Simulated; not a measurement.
# A series in volume scale on BN

Results calculated with an electronic-structure code, not measured. Free energy against uniform scaling of the volume at fixed shape and fractions; periodic cell, basis, potentials, k mesh and filling as listed.

The cell before it is scaled or strained (space group Fmm2, No. 42):
```
cell vectors (Å)
   0.0000     3.4953     2.1661
   1.2516     0.0000     2.1661
   1.2516     3.4953     0.0000
atoms (fractions of the cell vectors)
B   0.00005  0.00005  0.99995
N   0.66667  0.66667  0.33333
```

Settings of every row: functional LDA; dispersion none; potentials all-electron LAPW; k mesh 10x10x10; k shift 0x0x0; occupations fixed; smearing width 0 eV; spin none.

Limits: a layered crystal: even scaling strains the bonds within the layers, so this curve is stiffer than the crystal under pressure; the cell comes from a prototype or a list of computed structures and needn't be the stable phase.

```csv
row,volume scale,V (Å³/atom),energy above lowest point (meV/atom)
1,0.94,8.908,12.8
2,0.97,9.192,0
3,1,9.476,1
4,1.03,9.76,?
5,1.06,10.045,37.4
```

Question: what energy above lowest point should row 4 give?

Worked fit of energy above lowest point. Take u = (V_r/V)^(2/3) − 1 with V_r = 9.334 Å³ an atom, which is twice the finite (Eulerian) strain; such expansions in the strain, on which the Birch-Murnaghan equation of state is built, carry the rest volume and the bulk modulus. The shown rows have u = 0.03163, 0.01027, -0.01002, -0.04776. Least squares give energy above lowest point = −1.11 − 56.4 × u + 15702 × u² meV/atom; a straight line predicts inner rows, each left out in turn, worse (root mean square 16 against 0.072 meV/atom). All shown rows lie on it to the printed digit. Its lowest point lies at u = 0.0018, or V = 9.309 Å³ an atom, and the curvature there gives the bulk modulus at fixed shape and fractions, B = (4/9)(1 + u)² E″(u)/V = 241 GPa. Letting shape and atoms relax would as a rule lower it, by much in layered, chain or molecular crystals. The withheld row has u = -0.02931, so the fit gives −1.11 − 56.4 × (-0.02931) + 15702 × (-0.02931)² = 14.0 meV/atom.

The calculation gave 14 meV/atom. The fit meets it to the printed digit.

Cost: 5 timed runs behind this (inputs of 2 atoms) needed 28 to 31 s of wall time each (median 31 s), on one thread of Arm Neoverse V2. The hosts were shared, and the program was a development build.
